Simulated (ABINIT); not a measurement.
# TaN (Fm-3m) in ABINIT: notebook, part 2 of 2

ABINIT 10.8.3 (patched build).

## (4) Band structure, PBEsol, spin-orbit coupling, no magnetisation

Contents of run.abi:

```
ndtset 2

pp_dirpath "./"
pseudos "Ta.GGA_PBE-JTH.xml, N.GGA_PBE-JTH.xml"

acell 3*1.0
rprim
     0.0000000000     4.1787948431     4.1787948431
     4.1787948431     0.0000000000     4.1787948431
     4.1787948431     4.1787948431     0.0000000000
ntypat 2
znucl 73 7
natom 2
typat 1 2
xcart
     2.2113230000     2.2113230000     2.2113230000
     0.0000000000     0.0000000000     0.0000000000 Angstrom

ecut 26.0
pawecutdg 48.0

ixc -116133

occopt 3
tsmear 0.05 eV

nspinor 2
nspden 1
pawspnorb 1

nstep 100

iomode 3
prtwf 0
prteig 0
prtebands 0
prtden1 1
prtvha1 1
prtvclmb1 1
prtpot1 1

kptopt1 4
ngkpt1 10 10 10
nshiftk1 1
shiftk1 0.0 0.0 0.0
nband1 26
tolvrs1 1.0e-9

iscf2 -2
getden2 1
nband2 38
nbdbuf2 8
tolwfr2 1.0e-11
kptopt2 -9
ndivsm2 6
prteig2 1
kptbounds2
     0.0000000000     0.0000000000     0.0000000000
     0.5000000000     0.0000000000     0.5000000000
     0.5000000000     0.2500000000     0.7500000000
     0.3750000000     0.3750000000     0.7500000000
     0.0000000000     0.0000000000     0.0000000000
     0.5000000000     0.5000000000     0.5000000000
     0.6250000000     0.2500000000     0.6250000000
     0.5000000000     0.2500000000     0.7500000000
     0.5000000000     0.5000000000     0.5000000000
     0.3750000000     0.3750000000     0.7500000000
```

Potentials or basis: JTH PAW PBE v2.0.

Command:

```bash
$ abinit run.abi > log 2>&1
```

run.abo:

```text
.Version 10.8.3 of ABINIT
 DATASET    1 : space group F4 3 2 (#209); Bravais cF (face-center cubic)
================================================================================
 Values of the parameters that define the memory need for DATASET  1.
     intxc =       0    ionmov =       0      iscf =      17    lmnmax =      18
     lnmax =       6     mgfft =      30  mpssoang =       3    mqgrid =    3001
     natom =       2  nloc_mem =       2    nspden =       1   nspinor =       2
    nsppol =       1      nsym =      24    n1xccc =       1    ntypat =       2
    occopt =       3   xclevel =       2
       mpw =         941          nfft =       27000          nkpt =          55
 PAW method is used; the additional fine FFT grid is defined by:
   mgfftf=        40    nfftf =     64000
================================================================================
================================================================================

 DATASET    2 : space group F4 3 2 (#209); Bravais cF (face-center cubic)
[... 2352 lines left out ...]
   0.39916    0.39916    0.51628    0.51628    0.59304    0.59304    0.68705    0.68705
   0.80451    0.80451    0.93402    0.93402    0.96716    0.96716

== END DATASET(S) ==============================================================
================================================================================

 -outvars: echo values of variables after computation  --------
            acell      1.0000000000E+00  1.0000000000E+00  1.0000000000E+00 Bohr
           etotal1    -6.9128771685E+01
            fcart1     2.0136227401E-30  2.0136227401E-30 -6.0408682204E-30
                      -2.0136227401E-30 -2.0136227401E-30  6.0408682204E-30
            rprim      0.0000000000E+00  4.1787948431E+00  4.1787948431E+00
                       4.1787948431E+00  0.0000000000E+00  4.1787948431E+00
                       4.1787948431E+00  4.1787948431E+00  0.0000000000E+00
           strten1     3.3814445873E-04  3.3814445873E-04  3.3814445873E-04
                       0.0000000000E+00  0.0000000000E+00  0.0000000000E+00
           xangst      2.2113230000E+00  2.2113230000E+00  2.2113230000E+00
                       1.4926896709E-09  1.4926896709E-09  1.4926896709E-09
             xred      5.0000000034E-01  5.0000000034E-01  5.0000000034E-01
                       3.3751054729E-10  3.3751054729E-10  3.3751054729E-10
 Calculation completed.
```

Results:

```yaml
Free_energy: -1881.0897 eV
Pressure: -9.9 GPa
Band_gap_on_the_k_mesh: none (metal or under the smearing width)
Valence_electrons_inside_the_program's_atomic_spheres: Ta 10.72; N 2.53
```

Levels at the corners of the path, in eV from the Fermi level:
```csv
point,band 15,band 16,band 17,band 18,band 19,band 20,band 21,band 22
Γ,-3.68,-3.68,-2.25,-2.25,-2.25,-2.25,-1.88,-1.88
X,-4.67,-4.67,-4.36,-4.36,1.98,1.98,3.11,3.11
W,-6.43,-6.43,-0.27,-0.27,-0.13,-0.13,3.27,3.27
K,-6.03,-6.03,-2.21,-2.21,2.23,2.23,2.58,2.58
Γ,-3.68,-3.68,-2.25,-2.25,-2.25,-2.25,-1.88,-1.88
L,-7.42,-7.42,1.68,1.68,1.75,1.75,2.16,2.16
U,-6.03,-6.03,-2.21,-2.21,2.23,2.23,2.58,2.58
W,-6.43,-6.43,-0.27,-0.27,-0.13,-0.13,3.27,3.27
L,-7.42,-7.42,1.68,1.68,1.75,1.75,2.16,2.16
K,-6.03,-6.03,-2.21,-2.21,2.23,2.23,2.58,2.58
```

Caveat: the PAW data sets were made with another functional, which shifts forces and pressure a little.

## (5) Band structure, SOGGA, spin-orbit coupling, no magnetisation

Contents of run.abi:

```
# Datasets: ground state, then fixed potential
ndtset 2

# Pseudopotentials
pp_dirpath "./"
pseudos "Ta.GGA_PBE-JTH.xml, N.GGA_PBE-JTH.xml"

# Structure
acell 3*1.0 Angstrom
rprim
     0.0000000000     2.2113230000     2.2113230000
     2.2113230000     0.0000000000     2.2113230000
     2.2113230000     2.2113230000     0.0000000000
ntypat 2
znucl 73 7
natom 2
typat 1 2
xred
     0.5000000000     0.5000000000     0.5000000000
     0.0000000000     0.0000000000     0.0000000000

# Plane-wave basis
ecut 707.496042 eV
pawecutdg 48.0

# Exchange and correlation
ixc -150130

# Bands and occupations
occopt 3
tsmear 0.05 eV

# Spin
nspinor 2
nspden 1
pawspnorb 1

# SCF cycle
nstep 100

# Output
iomode 3
prtwf 0
prteig 0
prtebands 0
enunit 1
prtden1 1
prtvha1 1
prtvclmb1 1
prtpot1 1

# Dataset 1
kptopt1 4
ngkpt1 10 10 10
nshiftk1 1
shiftk1 0.0 0.0 0.0
nband1 26
tolvrs1 1.0e-9

# Dataset 2: bands along G-X-W-K-G-L-U-W-L-K
iscf2 -2
getden2 1
nband2 38
nbdbuf2 8
tolwfr2 1.0e-11
kptopt2 -9
ndivsm2 6
prteig2 1
prtvol2 -3
kptbounds2
     0.0000000000     0.0000000000     0.0000000000
     0.5000000000     0.0000000000     0.5000000000
     0.5000000000     0.2500000000     0.7500000000
     0.3750000000     0.3750000000     0.7500000000
     0.0000000000     0.0000000000     0.0000000000
     0.5000000000     0.5000000000     0.5000000000
     0.6250000000     0.2500000000     0.6250000000
     0.5000000000     0.2500000000     0.7500000000
     0.5000000000     0.5000000000     0.5000000000
     0.3750000000     0.3750000000     0.7500000000
```

Command:

```bash
$ abinit run.abi > log 2>&1
```

Results (log left out):

| Property | Result |
| --- | --- |
| Free energy | -1879.0255 eV |
| Pressure | -12.3 GPa |
| Band gap on the k mesh | none (metal or under the smearing width) |
| Valence electrons inside the program's atomic spheres | Ta 10.71; N 2.52 |

Levels at the corners of the path, in eV from the Fermi level:
```
point  band 14  band 15  band 16  band 17  band 18  band 19  band 20  band 21  band 22  band 23
    Γ    -3.67    -3.67    -3.67    -2.25    -2.25    -2.25    -2.25    -1.88    -1.88     0.06
    X    -5.45    -4.68    -4.68    -4.37    -4.37     2.01     2.01     3.16     3.16     3.73
    W    -7.01    -6.46    -6.46    -0.27    -0.27    -0.13    -0.13     3.32     3.32     4.15
    K    -6.76    -6.04    -6.04    -2.23    -2.23     2.26     2.26     2.61     2.61     4.50
    Γ    -3.67    -3.67    -3.67    -2.25    -2.25    -2.25    -2.25    -1.88    -1.88     0.06
    L    -7.51    -7.42    -7.42     1.71     1.71     1.78     1.78     2.18     2.18     3.59
    U    -6.76    -6.04    -6.04    -2.23    -2.23     2.26     2.26     2.61     2.61     4.50
    W    -7.01    -6.46    -6.46    -0.27    -0.27    -0.13    -0.13     3.32     3.32     4.15
    L    -7.51    -7.42    -7.42     1.71     1.71     1.78     1.78     2.18     2.18     3.59
    K    -6.76    -6.04    -6.04    -2.23    -2.23     2.26     2.26     2.61     2.61     4.50
```

Caveat: the PAW data sets were made with another functional, which shifts forces and pressure a little.

## (6) Band structure, WC

Contents of run.abi:

```
# Datasets: ground state, then fixed potential
ndtset 2

# Pseudopotentials
pp_dirpath "./"
pseudos "Ta.GGA_PBE-JTH.xml, N.GGA_PBE-JTH.xml"

# Structure
acell 3*1.0
rprim
     0.0000000000     4.1787948431     4.1787948431
     4.1787948431     0.0000000000     4.1787948431
     4.1787948431     4.1787948431     0.0000000000
ntypat 2
znucl 73 7
natom 2
typat 1 2
xcart
     4.1787948431     4.1787948431     4.1787948431
     0.0000000000     0.0000000000     0.0000000000

# Plane-wave basis
ecut 26.0
pawecutdg 48.0

# Exchange and correlation
ixc 23

# Bands and occupations
occopt 3
tsmear 0.05 eV

# SCF cycle
nstep 100

# Output
iomode 3
prtwf 0
prteig 0
prtebands 0
enunit 1
prtden1 1

# Dataset 1
kptopt1 1
ngkpt1 10 10 10
nshiftk1 1
shiftk1 0.0 0.0 0.0
nband1 13
tolvrs1 1.0e-9

# Dataset 2: bands along G-X-W-K-G-L-U-W-L-K
iscf2 -2
getden2 1
nband2 19
nbdbuf2 4
tolwfr2 1.0e-11
kptopt2 -9
ndivsm2 5
prteig2 1
kptbounds2
     0.0000000000     0.0000000000     0.0000000000
     0.5000000000     0.0000000000     0.5000000000
     0.5000000000     0.2500000000     0.7500000000
     0.3750000000     0.3750000000     0.7500000000
     0.0000000000     0.0000000000     0.0000000000
     0.5000000000     0.5000000000     0.5000000000
     0.6250000000     0.2500000000     0.6250000000
     0.5000000000     0.2500000000     0.7500000000
     0.5000000000     0.5000000000     0.5000000000
     0.3750000000     0.3750000000     0.7500000000
```

Potentials or basis: JTH PAW PBE v2.0.

Command:

```bash
$ abinit run.abi > log 2>&1
```

Results (log left out):

* Free energy: -1881.4664 eV
* Pressure: -9.0 GPa
* Band gap on the k mesh: none (metal or under the smearing width)
* Valence electrons inside the program's atomic spheres: Ta 10.72; N 2.54

Levels at the corners of the path, in eV from the Fermi level:
```csv
point,band 5,band 6,band 7,band 8,band 9,band 10,band 11,band 12,band 13,band 14
Γ,-18.66,-3.77,-3.77,-3.77,-2.10,-2.10,-2.10,0.00,0.00,1.38
X,-17.41,-6.61,-5.39,-4.59,-4.59,2.01,3.42,3.42,4.35,6.51
W,-16.77,-7.37,-6.73,-6.73,-0.20,-0.20,3.44,3.90,4.34,9.62
K,-16.82,-7.62,-6.76,-6.10,-2.21,2.39,2.46,4.39,4.87,8.08
Γ,-18.66,-3.77,-3.77,-3.77,-2.10,-2.10,-2.10,0.00,0.00,1.38
L,-15.73,-10.26,-7.47,-7.47,1.82,1.82,1.92,3.76,7.33,7.33
U,-16.82,-7.62,-6.76,-6.10,-2.21,2.39,2.46,4.39,4.87,8.08
W,-16.77,-7.37,-6.73,-6.73,-0.20,-0.20,3.44,3.90,4.34,9.62
L,-15.73,-10.26,-7.47,-7.47,1.82,1.82,1.92,3.76,7.33,7.33
K,-16.82,-7.62,-6.76,-6.10,-2.21,2.39,2.46,4.39,4.87,8.08
```

Caveat: the PAW data sets were made with another functional, which shifts forces and pressure a little; spin-orbit coupling is left out, which moves the levels of the heavy elements.

## (7) Summary

```tsv
level	potentials or basis	spin	cutoff (eV)	fine-grid cutoff	gap on the mesh (eV)	pressure (GPa)
LDA-PZ	JTH PAW LDA v2.0	SOC, no magnetisation	680	1278.94 eV	none	-
PBE	PseudoDojo NC SR PBE v0.4.1 standard	off	1143	-	none	-1.6
PBEsol	JTH PAW PBE v2.0	SOC, no magnetisation	707	1306.15 eV	none	-9.9
SOGGA	JTH PAW PBE v2.0	SOC, no magnetisation	707	1306.15 eV	none	-12.3
WC	JTH PAW PBE v2.0	off	707	1306.15 eV	none	-9.0
```

Alike in all rows: task band structure; cell as given; k mesh 10 × 10 × 10; smearing fermi-dirac 0.05 eV.

Caveats: the PAW data sets were made with another functional, which shifts forces and pressure a little (some runs); spin-orbit coupling is left out, which moves the levels of the heavy elements (some runs).

Absolute energies hang on the potentials; compare differences alone.
